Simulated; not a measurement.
**TaW under changes of volume**

One of the cells (16.837 Å³/atom); the others are scaled copies at fixed shape and fractional positions:

```xyz
2
Lattice="1.6141 -2.3070 0.0000 1.6141 2.3070 0.0000 0.0000 0.0000 4.5214" Properties=species:S:1:pos:R:3 pbc="T T T"
W     1.6141    0.0000    2.2607
Ta    0.0000    0.0000    0.0000
```

The cell comes from a database or a generator and needn't be the stable form of this composition.

```yaml
Program: an electronic-structure code
Functional: r2SCAN
Potentials_or_basis: all-electron LAPW, scalar-relativistic
Cutoff: 279 eV (chosen from the basis error)
Basis_error_allowed: 0.001 eV/atom
k_mesh: 10 × 10 × 6
Occupations: fermi-dirac, width 0.05 eV
Spin: no spin polarisation
```

```tsv
volume (Å³/atom)	energy over the lowest point (meV/atom)	pressure (GPa)
15.827	47.13	16.8
16.163	?	?
16.500	3.59	4.4
16.837	0.00	-0.9
17.174	6.99	-5.7
17.510	23.65	-10.1
17.847	49.14	-14.1
```

**Question.** What does the run at 16.163 Å³/atom give?

**Answer.** Energy over the lowest point 18.85 meV/atom; pressure 10.3 GPa.

Worked out: A Birch-Murnaghan fit of order 3 (a polynomial in V^(-2/3)) to the other rows has its minimum at 16.78 Å³/atom with B0 = V·E''(V) = 256 GPa and B' = 3.8 at fixed shape and positions, which overstates the stiffness. It gives 18.96 meV/atom at 16.163 Å³/atom, against the run's 18.85, and -dE/dV = 10.3 GPa, against 10.3.

Energies are extrapolated to zero smearing.

The runs don't all hold the same shells in valence.

Run times: 6 timed runs behind this (r2SCAN single point; inputs of 2 atoms) needed 48 to 65 s of wall time each (median 60 s), on one thread of Intel Xeon Platinum 8375C (Ice Lake). Launch command: `dft run input.yaml --threads 1 --pin off --max-ram 3072MiB --backend cpu --events-out ev --progress --plain --runs-dir out`. The hosts were shared with other jobs. The program was a development build.
